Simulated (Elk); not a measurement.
## Eigenvalues along a path: a virtual crystal with nuclear charges 20.40, 9.00, 9.00

```
cell (Å)
  0.0000 2.7310 2.7310
  2.7310 0.0000 2.7310
  2.7310 2.7310 0.0000
atom  nuclear charge  fractional position
  1  20.40  0.0000 0.0000 0.0000
  2  9.00  0.2500 0.2500 0.2500
  3  9.00  0.7500 0.7500 0.7500
```

The cell is entry 1000043 of the Crystallography Open Database, unrelaxed.

All numbers are PBE results (scalar-relativistic) from Elk 11.2.3 (with local patches), with a Γ-centred 10×10×10 k mesh, Fermi–Dirac smearing of 0.054 eV, R·Kmax = 7.5, lmax = 8, sphere radii Z=20.40 2.31, F 1.92 bohr, no spin polarisation. Methods: all-electron APW+lo with Dirac cores.

This run: nuclear charge of Ca moved to 20.4.

Fractional nuclear charges stand for the mean of neighbouring elements (virtual-crystal approximation).

Elk's basis wasn't converged run by run.

Path points, in fractions of the reciprocal vectors: Γ (0.000, 0.000, 0.000), X (0.500, 0.000, 0.500), U (0.625, 0.250, 0.625), K (0.375, 0.375, 0.750), L (0.500, 0.500, 0.500), W (0.500, 0.250, 0.750). The distance column jumps between branches of the path. Levels in eV from the Fermi level; bands 7 to 19, counted from the lowest band of the run. The gap is zero.

```
# k(1/Å) point b7 b8 b9 b10 b11 b12 b13 b14 b15 b16 b17 b18 b19
0.000 Γ -9.77 -9.77 -9.77 -7.92 -7.92 -7.92 -0.82 0.51 0.51 2.43 2.43 2.43 8.90
0.164 - -9.76 -9.76 -9.68 -8.08 -7.92 -7.92 -0.64 0.51 0.55 2.37 2.41 2.41 8.71
0.329 - -9.72 -9.72 -9.42 -8.50 -7.91 -7.91 -0.14 0.50 0.64 2.21 2.34 2.34 8.35
0.493 - -9.66 -9.66 -9.04 -9.03 -7.91 -7.91 0.26 0.77 0.78 1.94 2.24 2.24 8.09
0.657 - -9.59 -9.58 -9.58 -8.56 -7.93 -7.93 0.13 0.95 1.61 1.72 2.15 2.15 8.01
0.822 - -10.04 -9.50 -9.50 -8.10 -7.97 -7.97 -0.05 1.10 1.26 2.07 2.07 2.88 8.03
0.986 - -10.33 -9.43 -9.43 -8.00 -8.00 -7.76 -0.19 0.99 1.21 2.03 2.03 4.17 7.42
1.150 X -10.43 -9.40 -9.40 -8.02 -8.02 -7.64 -0.25 0.89 1.25 2.01 2.01 5.20 6.30
1.286 - -10.40 -9.41 -9.38 -8.05 -8.03 -7.65 -0.22 0.91 1.22 1.93 2.01 5.38 6.24
1.421 - -10.31 -9.44 -9.33 -8.15 -8.06 -7.68 -0.13 0.97 1.16 1.75 2.02 5.84 6.04
1.557 U -10.17 -9.47 -9.24 -8.30 -8.12 -7.74 -0.02 1.06 1.07 1.59 2.04 5.59 6.45
2.261 K -10.17 -9.47 -9.24 -8.30 -8.12 -7.74 -0.02 1.06 1.07 1.59 2.04 5.59 6.45
2.414 - -10.00 -9.45 -9.10 -8.52 -8.24 -7.81 0.10 0.93 1.21 1.49 2.07 4.81 6.77
2.567 - -9.86 -9.35 -8.93 -8.77 -8.45 -7.86 0.23 0.81 1.32 1.50 2.12 3.92 6.70
2.719 - -9.77 -9.15 -9.03 -8.73 -8.72 -7.88 0.35 0.71 1.32 1.62 2.18 3.09 6.76
2.872 - -9.72 -9.27 -9.03 -8.88 -8.50 -7.89 0.43 0.63 1.07 1.80 2.25 2.54 7.00
3.024 - -9.72 -9.48 -9.32 -8.56 -8.28 -7.90 0.28 0.58 0.70 2.02 2.32 2.36 7.43
3.177 - -9.74 -9.64 -9.56 -8.25 -8.09 -7.91 -0.23 0.54 0.59 2.22 2.36 2.38 8.02
3.329 - -9.76 -9.74 -9.72 -8.01 -7.97 -7.92 -0.66 0.52 0.53 2.37 2.41 2.42 8.62
3.482 Γ -9.77 -9.77 -9.77 -7.92 -7.92 -7.92 -0.82 0.51 0.51 2.43 2.43 2.43 8.90
3.648 - -9.74 -9.74 -9.72 -8.01 -7.95 -7.95 -0.63 0.53 0.53 2.36 2.41 2.41 8.52
3.814 - -9.65 -9.65 -9.57 -8.23 -8.05 -8.05 -0.14 0.57 0.57 2.21 2.36 2.36 7.71
3.980 - -9.52 -9.52 -9.38 -8.50 -8.19 -8.19 0.45 0.63 0.63 2.11 2.29 2.29 6.82
4.146 - -9.37 -9.37 -9.19 -8.74 -8.34 -8.34 0.67 0.67 0.88 2.22 2.22 2.26 6.05
4.312 - -9.23 -9.23 -9.05 -8.90 -8.48 -8.48 0.71 0.71 1.05 2.18 2.18 2.56 5.54
4.478 L -9.17 -9.17 -9.00 -8.96 -8.54 -8.54 0.72 0.72 1.10 2.16 2.16 2.69 5.36
4.613 - -9.34 -9.19 -9.08 -8.78 -8.53 -8.43 0.63 0.74 1.11 2.03 2.15 2.96 5.42
4.749 - -9.54 -9.39 -9.05 -8.66 -8.40 -8.26 0.45 0.79 1.14 1.83 2.13 3.50 5.59
4.885 - -9.70 -9.62 -8.96 -8.68 -8.15 -8.11 0.26 0.86 1.19 1.63 2.09 4.15 5.88
5.020 - -9.81 -9.81 -8.86 -8.71 -8.01 -7.93 0.13 0.93 1.23 1.44 2.06 4.85 6.28
5.156 - -9.93 -9.88 -8.78 -8.74 -7.95 -7.78 0.07 0.98 1.25 1.31 2.04 5.52 6.78
5.291 W -9.97 -9.90 -8.75 -8.75 -7.94 -7.72 0.05 1.01 1.26 1.26 2.03 5.88 7.34
5.435 - -10.13 -9.73 -9.01 -8.48 -7.95 -7.71 -0.01 1.05 1.09 1.47 2.03 5.95 6.64
5.579 - -10.29 -9.56 -9.22 -8.24 -7.98 -7.67 -0.12 0.98 1.15 1.71 2.02 5.92 6.10
5.723 - -10.39 -9.44 -9.35 -8.08 -8.01 -7.65 -0.21 0.91 1.22 1.92 2.01 5.40 6.24
5.866 X -10.43 -9.40 -9.40 -8.02 -8.02 -7.64 -0.25 0.89 1.25 2.01 2.01 5.20 6.30
```

Cost: the Elk run behind this (3 atoms in its input) took 32 s on one thread of Arm Neoverse V1. Launch command: `OMP_NUM_THREADS=1 elk`. The host was shared with other jobs.
